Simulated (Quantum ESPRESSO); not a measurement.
# FeO (I4/mmm) in Quantum ESPRESSO: single point with PBEsol+U

Aim: the single point of FeO with PBEsol+U.

Everything below comes from runs of Quantum ESPRESSO 7.5. Logs are shortened: lines on timing, memory, paths and dates and some standing lists are left out, and cuts for length are marked.

## Step 1: Starting point

It takes space group I4/mmm (No. 139, tetragonal). The conventional cell has a = 3.204 Å, b = 3.204 Å, c = 4.167 Å, α = 90.00°, β = 90.00°, γ = 90.00°. Around Fe (site symmetry 4/mmm) lie 6 O at 2.08 to 2.27 Å. O (site symmetry 4/mmm) is surrounded by 6 Fe at 2.08 to 2.27 Å.

The cell comes from a database or a generator and needn't be the stable form of this composition.

## Step 2: Single point, PBEsol+U

Input file pw.in:

```
&CONTROL
  calculation = 'scf'
  prefix = 'pwscf'
  outdir = './tmp'
  pseudo_dir = './pseudo'
  tprnfor = .true.
  tstress = .true.
  disk_io = 'nowf'
/
&SYSTEM
  ibrav = 0
  A = 3.07798537
  nat = 2
  ntyp = 2
  ecutwfc = 56
  ecutrho = 448
  nbnd = 21
  occupations = 'smearing'
  smearing = 'fd'
  degauss = 0.00367493
/
&ELECTRONS
  conv_thr = 4d-10
  electron_maxstep = 120
  mixing_beta = 0.3
/
ATOMIC_SPECIES
Fe    55.8450 fe_pbesol_v1.5.uspp.F.UPF
O     15.9990 o_pbesol_v1.2.uspp.F.UPF
CELL_PARAMETERS alat
  -0.5205039077    0.5205039077    0.6768687955
   0.5205039077   -0.5205039077    0.6768687955
   0.5205039077    0.5205039077   -0.6768687955
ATOMIC_POSITIONS alat
Fe     0.0000000000    0.0000000000    0.0000000000
O      0.0000000000    0.0000000000    0.6768687955
K_POINTS automatic
8 8 8 0 0 0
HUBBARD {ortho-atomic}
U Fe-3d 4.0
```

Potentials or basis: GBRV 1.5 PBEsol.

Run with:

```console
$ OMP_NUM_THREADS=1 mpirun -n 2 pw.x -nk 2 -in pw.in > pw.out
```

pw.out:

```text
This program is part of the open-source Quantum ESPRESSO suite
     for quantum simulation of materials; please cite
[... 6 lines left out ...]
     using ibrav=0 with symmetry is DISCOURAGED, use correct ibrav instead

     K-points division:     npool     =       2
     Subspace diagonalization in iterative solution of the eigenvalue problem:
     a serial algorithm will be used

     G-vector sticks info
     --------------------
     sticks:   dense  smooth     PW     G-vecs:    dense   smooth      PW
     Sum        1207     591    231                23179     8199    1875

     Using Slab Decomposition

     bravais-lattice index     =            0
     lattice parameter (alat)  =       5.8165  a.u.
     unit-cell volume          =     144.3473 (a.u.)^3
     number of atoms/cell      =            2
     number of atomic types    =            2
     number of electrons       =        22.00
     number of Kohn-Sham states=           21
     kinetic-energy cutoff     =      56.0000  Ry
     charge density cutoff     =     448.0000  Ry
     scf convergence threshold =      4.0E-10
     mixing beta               =       0.3000
     number of iterations used =            8  plain     mixing
     Exchange-correlation= SLA  PW   PSX  PSC
                           (   1   4  10   8   0   0   0)
     Hubbard projectors: ortho-atomic
     Hubbard parameters of DFT+U (Dudarev formulation) in eV:
     U(Fe-3d) =  4.0000

     Internal variables: lda_plus_u =T, lda_plus_u_kind = 0

     Internal variables: orbital_resolved =F, hub_pot_fix =F, apply_U = F

     celldm(1)=   5.816549  celldm(2)=   0.000000  celldm(3)=   0.000000
     celldm(4)=   0.000000  celldm(5)=   0.000000  celldm(6)=   0.000000

     crystal axes: (cart. coord. in units of alat)
               a(1) = (  -0.520504   0.520504   0.676869 )
               a(2) = (   0.520504  -0.520504   0.676869 )
               a(3) = (   0.520504   0.520504  -0.676869 )

     reciprocal axes: (cart. coord. in units 2 pi/alat)
               b(1) = ( -0.000000  0.960608  0.738696 )
               b(2) = (  0.960608 -0.000000  0.738696 )
               b(3) = (  0.960608  0.960608  0.000000 )

     PseudoPot. # 1 for Fe read from file:
     fe_pbesol_v1.5.uspp.F.UPF
     Pseudo is Ultrasoft + core correction, Zval = 16.0
     Generated by new atomic code, or converted to UPF format
     Using radial grid of  861 points,  6 beta functions with:
                l(1) =   0
                l(2) =   0
                l(3) =   1
                l(4) =   1
                l(5) =   2
                l(6) =   2
     Q(r) pseudized with  8 coefficients,  rinner =    1.000   1.000   1.000
                                                       1.000   1.000

     PseudoPot. # 2 for O  read from file:
     o_pbesol_v1.2.uspp.F.UPF
     Pseudo is Ultrasoft + core correction, Zval =  6.0
     Generated by new atomic code, or converted to UPF format
     Using radial grid of  737 points,  5 beta functions with:
                l(1) =   0
                l(2) =   0
                l(3) =   1
                l(4) =   1
                l(5) =   2
     Q(r) pseudized with  8 coefficients,  rinner =    0.900   0.900   0.900
                                                       0.900   0.900

     atomic species   valence    mass     pseudopotential
     Fe               16.00    55.84500     Fe( 1.00)
     O                 6.00    15.99900     O ( 1.00)

     16 Sym. Ops., with inversion, found

   Cartesian axes

     site n.     atom                  positions (alat units)
         1        Fe     tau(   1) = (   0.0000000   0.0000000   0.0000000  )
         2        O      tau(   2) = (   0.0000000   0.0000000   0.6768688  )

     number of k points=    59  Fermi-Dirac smearing, width (Ry)=  0.0037
                       cart. coord. in units 2pi/alat
        k(    1) = (   0.0000000   0.0000000   0.0000000), wk =   0.0039062
        k(    2) = (   0.1200759   0.1200759   0.0000000), wk =   0.0156250
        k(    3) = (   0.2401519   0.2401519   0.0000000), wk =   0.0156250
        k(    4) = (   0.3602278   0.3602278   0.0000000), wk =   0.0156250
        k(    5) = (  -0.4803038  -0.4803038   0.0000000), wk =   0.0078125
        k(    6) = (   0.1200759  -0.0000000   0.0923369), wk =   0.0312500
[... 51 lines left out ...]
        k(   58) = (  -0.8405316  -0.1200759  -0.0000000), wk =   0.0156250
        k(   59) = (  -0.9606076  -0.9606076  -0.7386956), wk =   0.0039062

     Dense  grid:    23179 G-vectors     FFT dimensions: (  40,  40,  40)

     Smooth grid:     8199 G-vectors     FFT dimensions: (  27,  27,  27)

     Check: negative core charge=   -0.000029

     Initial potential from superposition of free atoms

     starting charge      21.0000, renormalised to      22.0000

     STARTING HUBBARD OCCUPATIONS:

     =================== HUBBARD OCCUPATIONS ===================
     ------------------------ ATOM    1 ------------------------
     Tr[ns(  1)] =   5.00000
     eigenvalues:
       0.500  0.500  0.500  0.500  0.500
     eigenvectors (columns):
       1.000  0.000  0.000  0.000  0.000
       0.000  1.000  0.000  0.000  0.000
       0.000  0.000  1.000  0.000  0.000
       0.000  0.000  0.000  1.000  0.000
       0.000  0.000  0.000  0.000  1.000
     occupation matrix ns (before diag.):
       0.500  0.000  0.000  0.000  0.000
       0.000  0.500  0.000  0.000  0.000
       0.000  0.000  0.500  0.000  0.000
       0.000  0.000  0.000  0.500  0.000
       0.000  0.000  0.000  0.000  0.500

     Number of occupied Hubbard levels =    5.0000

     Atomic wfc used for Hubbard projectors are orthogonalized

     Starting wfcs are   17 randomized atomic wfcs +    4 random wfcs

     Self-consistent Calculation

     iteration #  1     ecut=    56.00 Ry     beta= 0.30
     Davidson diagonalization with overlap
     ethr =  1.00E-02,  avg # of iterations =  5.4

     =================== HUBBARD OCCUPATIONS ===================
     ------------------------ ATOM    1 ------------------------
     Tr[ns(  1)] =   5.81854
     eigenvalues:
       0.227  0.385  0.723  0.723  0.852
     eigenvectors (columns):
      -1.000  0.000  0.000  0.000 -0.000
      -0.000 -0.000 -0.619 -0.785 -0.000
      -0.000 -0.000 -0.785  0.619 -0.000
       0.000  0.000  0.000  0.000 -1.000
       0.000  1.000 -0.000 -0.000  0.000
     occupation matrix ns (before diag.):
       0.227 -0.000 -0.000  0.000  0.000
      -0.000  0.723 -0.000  0.000  0.000
      -0.000 -0.000  0.723  0.000  0.000
       0.000  0.000  0.000  0.852 -0.000
       0.000  0.000  0.000 -0.000  0.385

     Number of occupied Hubbard levels =    5.8185

     total energy              =    -281.79352141 Ry
     estimated scf accuracy    <       0.78373296 Ry

     iteration #  2     ecut=    56.00 Ry     beta= 0.30
     Davidson diagonalization with overlap
     ethr =  3.56E-03,  avg # of iterations =  2.0

     total energy              =    -282.04374682 Ry
     estimated scf accuracy    <       0.49947532 Ry

     iteration #  3     ecut=    56.00 Ry     beta= 0.30
     Davidson diagonalization with overlap
     ethr =  2.27E-03,  avg # of iterations =  1.1

     total energy              =    -282.11913903 Ry
     estimated scf accuracy    <       0.11312840 Ry

     iteration #  4     ecut=    56.00 Ry     beta= 0.30
     Davidson diagonalization with overlap
     ethr =  5.14E-04,  avg # of iterations =  1.0
[... 25 lines left out ...]
     iteration #  8     ecut=    56.00 Ry     beta= 0.30
     Davidson diagonalization with overlap
     ethr =  9.01E-08,  avg # of iterations =  1.2

     total energy              =    -282.14968640 Ry
     estimated scf accuracy    <       0.00000030 Ry

     iteration #  9     ecut=    56.00 Ry     beta= 0.30
     Davidson diagonalization with overlap
     ethr =  1.38E-09,  avg # of iterations =  2.0

     total energy              =    -282.14968816 Ry
     estimated scf accuracy    <       0.00000005 Ry

     iteration # 10     ecut=    56.00 Ry     beta= 0.30
     Davidson diagonalization with overlap
     ethr =  2.09E-10,  avg # of iterations =  1.8

     total energy              =    -282.14968902 Ry
     estimated scf accuracy    <          3.4E-09 Ry

     iteration # 11     ecut=    56.00 Ry     beta= 0.30
     Davidson diagonalization with overlap
     ethr =  1.53E-11,  avg # of iterations =  2.0

     total energy              =    -282.14968944 Ry
     estimated scf accuracy    <          9.8E-10 Ry

     iteration # 12     ecut=    56.00 Ry     beta= 0.30
     Davidson diagonalization with overlap
     ethr =  4.48E-12,  avg # of iterations =  2.0

     End of self-consistent calculation

     =================== HUBBARD OCCUPATIONS ===================
     ------------------------ ATOM    1 ------------------------
     Tr[ns(  1)] =   6.34444
     eigenvalues:
       0.105  0.133  0.978  0.978  0.978
     eigenvectors (columns):
      -0.000  1.000  0.000 -0.000  0.000
      -0.000  0.000 -0.000  0.508 -0.861
      -0.000  0.000 -0.000  0.861  0.508
       0.000 -0.000  1.000  0.000 -0.000
       1.000  0.000 -0.000  0.000 -0.000
     occupation matrix ns (before diag.):
       0.133 -0.000 -0.000  0.000  0.000
      -0.000  0.978 -0.000  0.000  0.000
      -0.000 -0.000  0.978  0.000  0.000
       0.000  0.000  0.000  0.978 -0.000
       0.000  0.000  0.000 -0.000  0.105

     Number of occupied Hubbard levels =    6.3444

          k = 0.0000 0.0000 0.0000 (  1001 PWs)   bands (ev):

   -74.2543 -40.4908 -40.4908 -40.4024  -7.2101   9.1158   9.1796   9.1796
     9.3621   9.3621   9.4307  12.3900  12.8270  13.7013  28.1162  29.8885
    29.9285  29.9285  32.1833  32.1833  34.7742

          k = 0.1201 0.1201 0.0000 (  1002 PWs)   bands (ev):

   -74.2535 -40.4969 -40.4923 -40.4053  -7.0522   8.1157   8.5372   8.8070
     9.0459   9.8433  10.0455  12.7528  13.4762  14.5019  26.6104  28.3836
    28.4382  29.1857  32.4552  34.5908  36.3395

          k = 0.2402 0.2402 0.0000 (  1024 PWs)   bands (ev):

   -74.2516 -40.5115 -40.4959 -40.4122  -6.6794   6.7143   8.1827   8.4992
     8.7320  10.3384  10.4187  12.9749  13.7325  16.7578  24.2163  25.2829
    27.1728  28.3397  36.7452  37.2759  38.5037

          k = 0.3602 0.3602 0.0000 (  1012 PWs)   bands (ev):

   -74.2497 -40.5259 -40.4995 -40.4190  -6.3259   6.0913   8.0819   8.4301
     8.4908  10.3843  10.4921  13.1642  13.7636  18.1925  21.6338  24.5745
    26.8808  28.1351  37.4200  39.1234  40.6799

          k =-0.4803-0.4803 0.0000 (  1038 PWs)   bands (ev):
[... 299 lines left out ...]
          k = 0.0000 0.0000 0.5540 (  1014 PWs)   bands (ev):

   -74.2484 -40.5097 -40.5097 -40.4404  -6.1611   6.0297   7.9404   7.9404
     8.4130  10.6636  10.6636  13.3249  13.6704  18.7016  22.8067  23.5159
    26.4718  26.4718  37.6486  38.7617  41.6575

          k =-0.9606-0.1201-0.0923 (  1029 PWs)   bands (ev):

   -74.2477 -40.5139 -40.5110 -40.4429  -6.0649   6.1426   7.3908   7.9651
     8.8641  10.4546  10.4953  13.5805  13.7971  18.9088  22.1421  22.7429
    26.3944  27.1802  37.3615  38.5944  40.7660

          k = 0.0000 0.7205-0.0000 (  1037 PWs)   bands (ev):

   -74.2479 -40.5180 -40.5088 -40.4393  -6.0555   6.4110   6.5663   7.9018
     9.4764  10.2553  10.4560  13.8411  14.0519  19.7636  21.2328  22.2113
    26.1013  28.4188  35.2091  39.2074  39.3495

          k =-0.8405-0.1201-0.0000 (  1016 PWs)   bands (ev):

   -74.2476 -40.5157 -40.5113 -40.4428  -6.0390   6.3059   7.1996   7.7272
     9.1856  10.3382  10.4306  13.5786  13.9189  19.2247  22.1217  22.3399
    25.4873  28.2349  36.1511  38.8626  41.1252

          k =-0.9606-0.9606-0.7387 (  1042 PWs)   bands (ev):

   -74.2473 -40.5129 -40.5129 -40.4464  -6.0420   6.1957   8.0638   8.0638
     8.2465  10.4209  10.4209  13.4129  13.6844  18.5478  22.0387  23.2548
    26.6187  26.6187  38.2006  39.5154  41.3812

     the Fermi energy is    11.6964 ev

!    total energy              =    -282.14968984 Ry
     estimated scf accuracy    <          2.7E-10 Ry
     smearing contrib. (-TS)   =      -0.00000000 Ry
     internal energy E=F+TS    =    -282.14968984 Ry

     The total energy is F=E-TS. E is the sum of the following terms:
     one-electron contribution =    -143.90229870 Ry
     hartree contribution      =      83.20608618 Ry
     xc contribution           =     -35.94607967 Ry
     ewald contribution        =    -185.58791234 Ry
     Hubbard energy            =       0.08051469 Ry

     convergence has been achieved in  12 iterations

     Forces acting on atoms (cartesian axes, Ry/au):

     atom    1 type  1   force =     0.00000000    0.00000000    0.00000000
     atom    2 type  2   force =     0.00000000    0.00000000    0.00000000

     Total force =     0.000000     Total SCF correction =     0.000000

     Computing stress (Cartesian axis) and pressure

          total   stress  (Ry/bohr**3)                   (kbar)     P=     -301.76
  -0.00239999  -0.00000000  -0.00000000         -353.05       -0.00       -0.00
  -0.00000000  -0.00239999  -0.00000000           -0.00     -353.05       -0.00
  -0.00000000  -0.00000000  -0.00135393           -0.00       -0.00     -199.17

=------------------------------------------------------------------------------=
   JOB DONE.
=------------------------------------------------------------------------------=
```

It took 11 s on 2 MPI ranks of Intel Xeon 6975P-C (Granite Rapids), shared host; peak memory 0.2 GiB.

Results:

* Free energy: -3838.8421 eV
* Pressure: -30.2 GPa
* Band gap on the k mesh: 1.58 eV, indirect (least direct gap 2.31 eV)

Eigenvalues of the final occupation matrices:
| site | spin | trace | eigenvalues |
| --- | --- | --- | --- |
| Fe 1 3d | each | 3.17 | 0.10 0.13 0.98 0.98 0.98 |

Caveat: the pressure on the cell as given is tens of GPa. A k mesh can miss the band edges.
